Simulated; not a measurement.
## Nb3Si under changes of volume

One of the cells (18.788 Å³/atom); the others are scaled copies at fixed shape and fractional positions:

```
CELL_PARAMETERS angstrom
4.22000 0.00000 0.00000
0.00000 4.22000 0.00000
0.00000 0.00000 4.22000
ATOMIC_POSITIONS crystal
Nb 0.50000 0.50000 0.00000
Nb 0.50000 0.00000 0.50000
Nb 0.00000 0.50000 0.50000
Si 0.00000 0.00000 0.00000
```

* Program: an electronic-structure code
* Functional: PBEsol
* Potentials or basis: built-in PAW
* Cutoff: 420 eV (not typed: the program's choice for these potentials)
* k mesh: 6 × 6 × 6
* Occupations: fermi-dirac, width 0.05 eV
* Spin: no spin polarisation

| volume (Å³/atom) | energy over the lowest point (meV/atom) | pressure (GPa) |
| --- | --- | --- |
| 17.661 | 0.00 | -12.5 |
| 18.036 | 32.87 | -15.3 |
| 18.412 | 71.87 | -17.8 |
| 18.788 | ? | ? |
| 19.164 | 165.59 | -21.9 |
| 19.539 | 219.14 | -23.6 |
| 19.915 | 276.48 | -25.1 |

What does the run at 18.788 Å³/atom give?

Energy over the lowest point 116.31 meV/atom; pressure -20.0 GPa.

Worked out: A Birch-Murnaghan fit of order 3 (a polynomial in V^(-2/3)) to the other rows has no minimum within the range. It gives 116.33 meV/atom at 18.788 Å³/atom, against the run's 116.31, and -dE/dV = -20.0 GPa, against -20.0.

Energies are extrapolated to zero smearing.

Caveats: the PAW data sets come from PBE, with cores solved anew for the run's functional, which leaves a small shift of forces and pressure.

Cost: 7 timed runs behind this (PBEsol single point; inputs of 4 atoms) took 1.6 to 2.5 s of wall time each (median 2.4 s), on one thread of Intel Xeon at 2.3 GHz. Launch command: `dft run input.yaml --threads 1 --pin off --max-ram 3584MiB --backend cpu --events-out ev --progress --plain --runs-dir out`. The hosts were shared, and the program was a development build.
